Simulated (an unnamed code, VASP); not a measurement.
BN: VASP beside the unnamed code

```
B N
1.0
     0.00000    3.33948    2.16883
     1.25384    0.00000    2.16883
     1.25384    3.33948    0.00000
B N
1 1
Direct
  0.00011 0.00011 0.99989
  0.66659 0.66659 0.33341
```

Alike in both runs: task relaxation of cell and atoms; functional PBE; k mesh 12 × 12 × 12; occupations gaussian, width 0.02 eV; no spin polarisation.

|  | VASP | unnamed code |
| --- | --- | --- |
| version | VASP 6.6.1 | unnamed code |
| potentials or method | VASP PAW PBE potentials, release 64 (B, N) | scalar-relativistic, plane waves, PAW |
| plane-wave cutoff (eV) | 600 | 420 |
| valence electrons in the cell | 8 | 8 |

The unnamed code gave:

| Quantity | Value |
| --- | --- |
| gap on the k mesh at the Fermi level, each at its own relaxed structure (eV) | 4.34 |
| relaxed volume (Å³/atom) | 11.53 |
| relaxed cell length with the largest relative difference (Å) | 4.401 |
| energy change over the relaxation (meV/atom) | -14 |

What did VASP give for the same quantities?

gap on the k mesh at the Fermi level, each at its own relaxed structure (eV): 4.16; relaxed volume (Å³/atom): 10.53; relaxed cell length with the largest relative difference (Å): 4.052; energy change over the relaxation (meV/atom): -10.

One of these differences is far larger than is usual between the two programs; its cause wasn't traced.

Caveats: the volume moved by over 15 % (VASP). A k mesh can miss the band edges. Expect the measured gap to be larger: semilocal functionals such as PBE lack the derivative discontinuity.

Run times:

- unnamed code: 194 s of wall time on 1 thread of an Intel Xeon Platinum 8259CL (Skylake/Cascade Lake), started by `dft run input.yaml --threads 1 --pin off --max-ram 2560MiB --backend cpu --events-out ev --progress --plain --runs-dir out`.

Each run was timed once on a host shared with other jobs, which can slow it. The unnamed code's time covers its whole relaxation, of 26 steps. The unnamed code was a development build. These times show the scale of the cost.
